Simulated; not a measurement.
Here is a calculation.

The input input.yaml:

```yaml
crystal:
  lattice:
    - [3.425, 0.0, 0.0]
    - [-1.7125, 2.966137008, 0.0]
    - [0.0, 0.0, 5.34]
  atoms:
    - { symbol: Ni, position: [0.0, 0.0, 0.5], spin: 1.0 }
    - { symbol: Ni, position: [0.0, 0.0, 0.0], spin: 1.0 }
    - { symbol: S, position: [0.6666666667, 0.3333333333, 0.75] }
    - { symbol: S, position: [0.3333333333, 0.6666666667, 0.25] }
kpoints:
  mp_grid: { grid: [9, 9, 5] }
scf:
  occupations: { method: fermi_dirac, width: 0.05 }
hamiltonian:
  xc: pbesol
  pseudopotentials: { kind: all_electron, lapw: { basis_error: 0.002 } }
  hubbard:
    sites: [{ species: Ni, l: d, u_eff: 2 }]
    double_counting: fll
    projectors: ortho-atomic
magnetization:
  spin_polarized: true
output:
  forces: true
  stress: true
  eigenvalues: true
  dos: { projected: false, de: 0.2, e_range: [-10, 10] }
  hubbard: {}
```

Potentials or basis: all-electron LAPW, scalar-relativistic.

The run is started by

```console
$ dft run input.yaml --threads 4 --pin off --max-ram 12288MiB --backend cpu --events-out ev --progress --plain --runs-dir out
```

(1) Estimate the pressure.

(2) Predict the band gap on the k mesh.

(3) Estimate the net moment.

## Answers

(1) -2.9 GPa.

(2) 0.10 eV, indirect (least direct gap 0.35 eV).

(3) 0.00 μB per cell.

Caveat: the magnetic state may not be the lowest; an odd mesh through Γ misses points on the zone boundary, where band edges often lie; the density of states is complete only up to the lowest level of the last band computed; the starting moments weren't kept.

Run time: the run behind this (4 atoms in its input) took 63 s (wall time) on 4 threads of Intel Xeon 6975P-C (Granite Rapids), with a peak memory of 1.1 GiB. The host was shared with other jobs. The program was a development build.
